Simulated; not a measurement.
Crystal: MnBr2.

```
Br Mn
1.0
     3.82000    0.00000    0.00000
    -1.91000    3.30822    0.00000
     0.00000    0.00000    6.19000
Br Mn
2 1
Direct
  0.66667 0.33333 0.75000
  0.33333 0.66667 0.25000
  0.00000 0.00000 0.00000
```

Base run:

* Program: an electronic-structure code
* Functional: r2SCAN
* Potentials or basis: all-electron LAPW, scalar-relativistic
* Cutoff: 216 eV (chosen from the basis error)
* Basis error allowed: 0.002 eV/atom
* k mesh: 8 × 8 × 5
* Occupations: fermi-dirac, width 0.05 eV
* Spin: collinear spin, ferromagnetic start
* Starting moments: [0.0, 0.0, 4.0] μB

Its results: band gap on the k mesh 2.53 eV, indirect (least direct gap 2.61 eV); pressure 0.6 GPa; net moment 5.00 μB per cell; site moments Br +0.10; Mn +4.64 μB; largest force 0.239 eV/Å.

Q: The run is repeated on the same cell with these changes: functional from r2SCAN to LDA. What comes out?

A: Band gap on the k mesh 1.10 eV, indirect (least direct gap 1.17 eV); pressure -3.5 GPa; net moment 5.00 μB per cell; site moments Br +0.13; Mn +4.52 μB; largest force 0.546 eV/Å.

r2SCAN gives the wider gap, since meta-GGAs in the generalised Kohn-Sham scheme recover part of the derivative discontinuity.

Caveats: the cell's inner coordinates are idealised or old, which leaves forces on the atoms.

Wall time of the runs with 3 atoms in the input: LDA band structure, 21 s; r2SCAN band structure, 34 s. They ran on 4 threads of AMD EPYC 7R43 (Zen 3). The times give a sense of scale, and aren't a controlled comparison. The hosts were shared with other jobs. The program was a development build.
